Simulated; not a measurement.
AlAs (P6_3mc) from a database structure, relaxed with r2SCAN in a PAW code. Space group P6_3mc (No. 186), hexagonal; conventional cell a = 4.006 Å, c = 6.586 Å, 22.89 Å³ an atom. Around Al lie 4 As at 2.46–2.47 Å; around As lie 4 Al at 2.46–2.47 Å.

The axes x, y and z are those of this cell:
```xyz
4
Lattice="4.0063 0.0000 0.0000 -2.0032 3.4696 0.0000 0.0000 0.0000 6.5864" Properties=species:S:1:pos:R:3 pbc="T T T"
Al    0.0000    2.3130    0.0054
Al    2.0032    1.1565    3.2986
As    0.0000    2.3130    2.4711
As    2.0032    1.1565    5.7643
```

Unstrained: With PBE the valence top lies at Γ and the conduction bottom at k = (0, -1/2, 0.372), 1.710 eV higher; the smallest vertical gap, at Γ, is 1.781 eV. With r2SCAN the valence top lies at Γ and the conduction bottom at k = (0, -1/2, 0.372), 2.124 eV higher; the smallest vertical gap, at Γ, is 2.291 eV. The HSE06 gap is indirect, 2.393 eV (Γ to k = (0, -1/2, 0.372)), below the direct gap of 2.529 eV at Γ. Meshes: PBE 12×12×4, r2SCAN 12×12×4, HSE06 6×6×4. Strains are changes of length per length. After each strain the atoms were relaxed again with r2SCAN within the symmetry that the strain leaves, so tilts or polar shifts that break it weren't tested; points keep the names that they have in the unstrained zone. The values are computed, spin-unpolarised, and not measurements.

(1) Estimate what biaxial +1.63 % in x and y, z held does to the gap.

(2) Apply uniaxial +2.51 % along y, other directions held. How far does the gap move, against the unstrained cell?

## Answers

(1) PBE: the gap goes from 1.710 to 1.555 eV (-0.155 eV); it turns from indirect (Γ → (0, -1/2, 0.372)) to direct (Γ); with r2SCAN the top three valence levels at Γ, grouped 2+1 from the top over 135 meV, become 2+1 over 8 meV. r2SCAN: the gap goes from 2.124 to 2.044 eV (-0.080 eV); it turns from indirect (Γ → (0, -1/2, 0.372)) to direct (Γ). The r2SCAN energy rises by 7.1 meV an atom.

(2) PBE: the gap goes from 1.710 to 1.521 eV (-0.189 eV); it turns from indirect (Γ → (0, -1/2, 0.372)) to direct (Γ); with r2SCAN the top three valence levels at Γ, grouped 2+1 from the top over 135 meV, become 1+1+1 over 151 meV. r2SCAN: the gap goes from 2.124 to 1.943 eV (-0.181 eV); the edges go from Γ → (0, -1/2, 0.372) to Γ → M. HSE06: the gap goes from 2.393 to 2.222 eV (-0.171 eV); the edges go from Γ → (0, -1/2, 0.372) to Γ → M. The r2SCAN energy rises by 6.2 meV an atom.

The runs are scalar-relativistic, without spin-orbit coupling.

Where an edge lies off the special points, it is a point of the mesh or the k point where a search put PBE's edge or least direct gap, reused for the other functionals, whose own edges may lie a little apart.

Coordinates of k points refer to the reciprocal vectors of the primitive cell of the runs.

The meshes of the hybrids are coarse, so their gaps aren't converged to the digits shown.

The splittings at Γ are without spin-orbit coupling, which regroups them where it is of like size or larger.

Wall-clock times with 4 atoms in the input: PBE single point (3 runs), 6.5 to 13 s each; r2SCAN single point (3 runs), 14 to 32 s each; HSE06 single point (2 runs), 2.8 to 3.1 min each. They ran on 4 threads of Arm Neoverse N1 or Intel Xeon at 2.5 GHz (Skylake/Cascade Lake). Launch command of the longest: `dft run input.yaml --threads 4 --pin off --max-ram 4608MiB --backend cpu --events-out ev --progress --plain --runs-dir out`. This isn't a like-for-like benchmark. The hosts were shared, so the times are rough. The program was a development build.
